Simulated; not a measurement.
The system is TiS2.

```
CELL_PARAMETERS angstrom
3.41200 0.00000 0.00000
-1.70600 2.95488 0.00000
0.00000 0.00000 5.69500
ATOMIC_POSITIONS crystal
Ti 0.00000 0.00000 0.00000
S 0.66667 0.33333 0.75000
S 0.33333 0.66667 0.25000
```

A run of the program on this cell left the log below. Logs are shortened: lines on timing, memory, paths and dates and some standing lists are left out, and cuts for length are marked.

```text
Warning: RAYON_NUM_THREADS=2 ignored (pool sized by the plan → 2); use --threads N
Engine: dft, x86_64-unknown-linux-gnu
Pseudopotentials: kind: paw
Pseudopotential: Ti, paw, valence charge 12, recommended cutoff 420 eV (normal), Ti.paw
Pseudopotential: S, paw, valence charge 6, recommended cutoff 420 eV (normal), S.paw
Functional definition: PBE
  parameter kappa = 0.804
  parameter beta = 0.06672455060314922
  exchange = pbe_x(kappa = kappa, mu = beta*pi^2/3)
  correlation = pbe_c(beta = beta)
Crystal: 3 atoms, lattice volume = 57.417 Å³
Basis set: ecut = 420 eV, 1123 PW (Γ), exchange–correlation on 48×48×80 points (8 copies of the dense FFT grid, shifted against one another)
Bands: 16, of which v1, the nominal top of the filled ones, is band 12 counted from 1 (11 counted from 0)
Symmetry: 12 space group operations
Space group: P-3m1 (ITA 164), of the structure as read, at distance tolerance 3.9e-5 Å
k-points: 50 of 405
Non-local potential: Ti, projectors of the file, l = 0: 3, l = 1: 2, l = 2: 3, l = 3: 1
Non-local potential: S, projectors of the file, l = 0: 2, l = 1: 2, l = 2: 2
PAW form: soft (Blöchl's): semilocal exchange-correlation on the pseudo side does not see the compensation charge
PAW one-centre angular grid: Ti, 590 points (default); XC on 64 Gauss nodes
PAW one-centre angular grid: S, 110 points (default); XC on 64 Gauss nodes
Initial density: superposition of atomic densities (neutral atoms: chi_scale 0, normalization atom), corrected by the library's trained network
Initial wavefunctions: pseudopotential atomic-orbital guess
Functional: x = pbe(κ = 0.804, μ = 0.2195149727645171), c = pbe(β = 0.06672455060314922)
SCF iter   1: F=—  HF=-4307.663775 eV  |F-HF|=—  |Δ(HF+E_count)|=         —  Δρ=4.04e-3  dr2=1.67e-2  ethr=1.77e-3  ⟨swp⟩=5.8  Hψ=4291  notcnv=0
preconditioner: auto → none  [insulator: Δε(μ)=0.017 eV  Ē_g=7.007 eV  σ=0.013 eV  W_gap=0.55  n_scr=10 (ndim 8)  ℏωp=19.6 eV  f_vac=0.009  D(μ)=1.51/eV (n_scr^D=8)  ε∞_Penn≈8.8]
SCF iter   2: F=—  HF=-4307.662078 eV  |F-HF|=—  |Δ(HF+E_count)|=   1.70e-3  Δρ=1.39e-3  dr2=1.64e-3  ethr=6.96e-5  ⟨swp⟩=2.0  Hψ=1400  notcnv=0
SCF iter   3: F=—  HF=-4307.662170 eV  |F-HF|=—  |Δ(HF+E_count)|=   9.18e-5  Δρ=2.30e-4  dr2=6.18e-5  ethr=6.85e-6  ⟨swp⟩=2.2  Hψ=1196  notcnv=0
SCF iter   4: F=—  HF=-4307.662205 eV  |F-HF|=—  |Δ(HF+E_count)|=   3.51e-5  Δρ=8.21e-5  dr2=5.65e-6  ethr=2.57e-7  ⟨swp⟩=2.0  Hψ=1097  notcnv=0
iter 5 did not close the SCF: its close was put off for the readings that it lacked (scf_convergence_deferred on its scf_iter line)
SCF iter   5: F=-4307.662208 eV  HF=-4307.662208 eV  |F-HF|=2.03e-7  |Δ(HF+E_count)|=   2.29e-6  Δρ=1.71e-5  dr2=9.50e-8  ethr=2.35e-8  ⟨swp⟩=2.0  Hψ=1153  notcnv=0
SCF iter   6: F=-4307.662208 eV  HF=-4307.662208 eV  |F-HF|=3.62e-9  |Δ(HF+E_count)|=   2.26e-7  Δρ=2.36e-6  dr2=1.70e-9  ethr=3.96e-10  ⟨swp⟩=2.6  Hψ=2846  notcnv=0
SCF 1 converged in 6 iterations: F = -4307.662208 eV  dr2 = 1.70e-9
  greatest PAW one-centre occupation: 0.999 electrons in one spin orbital (limit 2), on the Ti atom at site 0 (counted from 0), in its partial waves of l = 0
SCF converged after 6 iterations
Free energy (F): -4307.662208 eV
Harris-Foulkes:  -4307.662208 eV  (|F-HF|=3.62e-9)
Internal energy: -4307.662127 eV  (E = F + TS)
E sigma→0 (E₀):  -4307.662168 eV
Entropy (-TS):   -0.000080 eV (-0.027 meV/atom)
Fermi energy:    7.794105 eV
--- Per-component energies (eV) ---
  E_band       = -214.805239
  E_kinetic    = 485.002647
  E_local      = -1567.950222  (includes V_loc(G=0)·N_el)
  E_nonlocal   = 62.735298
  E_hartree    = 640.803023
  E_xc         = -292.375145
  E_vxc        = -297.714577  (∫ρ·V_xc dr)
  E_paw        = -2246.776396  (= ΣΔE_a)
  E_vpaw       = -178.485225  (= ΣTr[D̂ρ^β])
  E_aug_tail   = 0.000133  (compensation charges beyond the density's cutoff)
  E_ewald      = -1389.101467
  E_smearing   = -0.000080  (= −TS)
  E_closure    = 0.000000  (closes the sum)
  Σ components = -4307.662208   (vs F -4307.662208, Δ=0.00e0)
--- Forces (eV/Å), atoms counted from 1 ---
  atom   1  Ti    -0.00000000     0.00000000     0.00000000
  atom   2  S     -0.00000000    -0.00000000     0.12924862
  atom   3  S     -0.00000000     0.00000000    -0.12924862
  max |Σ_I F_I| component: 2.78e-17 eV/Å
--- Stress (GPa, compression-positive) ---
       -0.040822       0.000000       0.000000
        0.000000      -0.040822      -0.000000
        0.000000      -0.000000       1.203595
  P = ⅓ Tr σ = 0.3740 GPa (3.740 kbar)
--- Band table (eV; the first three rows and the last of 50) ---
  k-point 0: bands = ["-49.8333", "-26.0618", "-26.0180", "-26.0180", "-5.9540", "-4.2715", "2.4728", "5.0289", "5.0289", "7.7756", "7.8677", "7.8677", "8.2921", "8.2921", "8.7082", "11.2378"]
  k-point 1: bands = ["-49.8333", "-26.0619", "-26.0180", "-26.0180", "-5.8574", "-4.4453", "2.8465", "5.0440", "5.0440", "6.9445", "7.8047", "7.8047", "8.2867", "8.2867", "9.0511", "11.3403"]
  k-point 2: bands = ["-49.8333", "-26.0620", "-26.0180", "-26.0180", "-5.6355", "-4.7839", "3.7257", "5.0693", "5.0693", "5.6795", "7.7078", "7.7078", "8.2762", "8.2762", "9.2713", "11.5072"]
  k-point 49: bands = ["-49.8200", "-26.1064", "-26.1064", "-26.0333", "-4.0716", "-4.0716", "3.4450", "3.4450", "3.9108", "4.8679", "5.5673", "5.5673", "8.9704", "9.2904", "9.2904", "11.3603"]
```

**Question.** What input gives this log?

**Answer.** Single point with PBE, no spin polarisation. The files as run (others can give the same):

input.yaml
```yaml
crystal:
  lattice:
    - [3.412, 0.0, 0.0]
    - [-1.706, 2.9548786777, 0.0]
    - [0.0, 0.0, 5.695]
  atoms:
    - { symbol: Ti, position: [0.0, 0.0, 0.0] }
    - { symbol: S, position: [0.6666666667, 0.3333333333, 0.75] }
    - { symbol: S, position: [0.3333333333, 0.6666666667, 0.25] }
hamiltonian:
  xc: pbe
  pseudopotentials: { kind: paw }
kpoints:
  mp_grid: { grid: [9, 9, 5] }
scf:
  occupations: { method: gaussian, width: 0.013 }
output:
  forces: true
  stress: true
  eigenvalues: true
```

Potentials or basis: built-in PAW.
The run is started by
```sh
$ dft run input.yaml --threads 2 --pin off --max-ram 5632MiB --backend cpu --events-out ev --progress --plain --runs-dir out
```

Run time: the PBE single point behind this (3 atoms in its input) took 0.46 s of wall time on 2 threads of AMD EPYC 9R45 (Zen 5), with a peak memory of 0.38 GiB. The host was shared with other jobs. The program was a development build.
